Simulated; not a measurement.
# ThS: a single-point run

Aim: a sound single-point run of ThS. The structure is shown as the input types it.

Method: DFT, PBE, all-electron LAPW, scalar-relativistic.

### Step 1. The system as given

The structure is cubic, space group Fm-3m (No. 225). The conventional cell has a = 10.592 Å, b = 10.592 Å, c = 10.592 Å, α = 90.00°, β = 90.00°, γ = 90.00°.

Coordinates:

```xyz
2
Lattice="0.0000 5.2962 5.2962 5.2962 0.0000 5.2962 5.2962 5.2962 0.0000" Properties=species:S:1:pos:R:3 pbc="T T T"
Th    0.0000    0.0000    0.0000
S     5.2962    5.2962    5.2962
```

### Step 2. Running it

Input file input.yaml:

```yaml
crystal:
  lattice:
    - [0.0, 5.2961528, 5.2961528]
    - [5.2961528, 0.0, 5.2961528]
    - [5.2961528, 5.2961528, 0.0]
  atoms:
    - { symbol: Th, position: [0.0, 0.0, 0.0] }
    - { symbol: S, position: [0.5, 0.5, 0.5] }
kpoints:
  mp_grid: { grid: [7, 7, 7] }
scf:
  occupations: { method: fermi_dirac, width: 0.03 }
  max_iter: 100
hamiltonian:
  xc: pbe
  pseudopotentials: { kind: all_electron, lapw: { basis_error: 0.001 } }
output:
  forces: true
  stress: true
  eigenvalues: true
```

The run is started by

```sh
> dft run input.yaml --threads 1 --pin off --max-ram 2048MiB --backend cpu --events-out ev --progress --plain --runs-dir out
```

What happens when this is run?

This run ends as converged. That alone doesn't make the input a sound one.

The structure is inflated by the factor 1.89 between bohr and ångström. The shortest distance in the input is 5.30 Å, between atoms 1 (Th) and 2 (S).

What to do: divide the lengths by 1.8897.

Run times: of two timed runs behind this (inputs of 2 atoms), the shorter took 2.2 s of wall time and the longer 3.4 s, on one thread of AMD EPYC 9R45 (Zen 5). The hosts were shared, and the program was a development build.
